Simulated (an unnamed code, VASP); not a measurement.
This is a calculation of Al2O3 for VASP 6.6.1.

INCAR

```
SYSTEM = Al2O3
PREC = Accurate
ENCUT = 520
EDIFF = 1E-6
ISMEAR = -1
SIGMA = 0.05
LREAL = .False.
LASPH = .True.
NELM = 80
ALGO = Normal
ISIF = 2
LWAVE = .False.
LCHARG = .True.
GGA = PE
LELF = .True.
LVHAR = .True.
NBANDS = 20
```

KPOINTS

```
regular mesh
0
Gamma
  8 8 3
  0 0 0
```

File POSCAR:

```
Al2O3
1.0
    2.8843249483     -0.0576864990      0.0000000000
   -1.4921204478      2.5267419275      0.0000000000
    0.0000000000      0.0000000000      9.3367544600
Al O
2 3
Direct
    0.0000000000      0.0000000000      0.8500076700
    0.0000000000      0.0000000000      0.1499923300
    0.3333333333      0.6666666667      0.7776830800
    0.6666666667      0.3333333333      0.0000000000
    0.3333333333      0.6666666667      0.2223169200
```

Potentials or basis: VASP PAW PBE potentials, release 64 (Al, O).

Command:

```bash
$ cat potpaw_PBE.64/Al/POTCAR potpaw_PBE.64/O/POTCAR > POTCAR
$ mpirun -np 1 vasp_std > vasp.out
```

Set up the same calculation for the unnamed code. Potentials there: unnamed-code PAW.

As run (the cutoff follows the program's own potentials):

Contents of input.yaml:

```yaml
crystal:
  lattice:
    - [2.8843249483, -0.057686499, 0.0]
    - [-1.4921204478, 2.5267419275, 0.0]
    - [0.0, 0.0, 9.33675446]
  atoms:
    - { symbol: Al, position: [0.0, 0.0, 0.85000767] }
    - { symbol: Al, position: [0.0, 0.0, 0.14999233] }
    - { symbol: O, position: [0.3333333333, 0.6666666667, 0.77768308] }
    - { symbol: O, position: [0.6666666667, 0.3333333333, 0.0] }
    - { symbol: O, position: [0.3333333333, 0.6666666667, 0.22231692] }
hamiltonian:
  xc: pbe
  pseudopotentials: { kind: paw }
kpoints:
  mp_grid: { grid: [8, 8, 3] }
scf:
  occupations: { method: fermi_dirac, width: 0.05 }
output:
  forces: true
  stress: true
  eigenvalues: true
```

Potentials or basis: unnamed-code PAW.

Launch:

```bash
$ dft run input.yaml --threads 2 --pin off --max-ram 5632MiB --backend cpu --events-out ev --progress --plain --runs-dir out
```

Both were run:

|  | VASP | unnamed code | unnamed code less VASP |
| --- | --- | --- | --- |
| gap on the k mesh at the Fermi level (eV) | 4.77 | 4.79 | +0.020 |
| least direct gap on the mesh (eV) | 5.00 | 5.02 | +0.017 |
| pressure (GPa) | 0.3 | 0.3 | -0.01 |
| largest component of the traceless stress (GPa) | 4.93 | 4.88 | -0.045 |
| rms of the force components (eV/Å) | 0.261 | 0.258 | -0.0031 |

Atom by atom the forces differ by 0.018 eV/Å (rms over components). The functional is the same, so the differences come from potentials, cutoffs and numerics.

Caveats: an odd mesh through Γ misses points on the zone boundary, where band edges often lie (VASP); odd divisions of the mesh miss points on the zone boundary, where band edges often lie, so the gap on the mesh can be too wide (unnamed code); the pressure holds a Pulay correction of +0.5 GPa for the finite cutoff (unnamed code).

How long it took:

- unnamed code: 3.9 s of wall time on 2 threads of an Arm Neoverse V2, started by `dft run input.yaml --threads 2 --pin off --max-ram 5632MiB --backend cpu --events-out ev --progress --plain --runs-dir out`.

Each time is that of a single run on a host shared with other jobs, which can slow it. A run may also have computed things that aren't shown. The unnamed code was a development build.
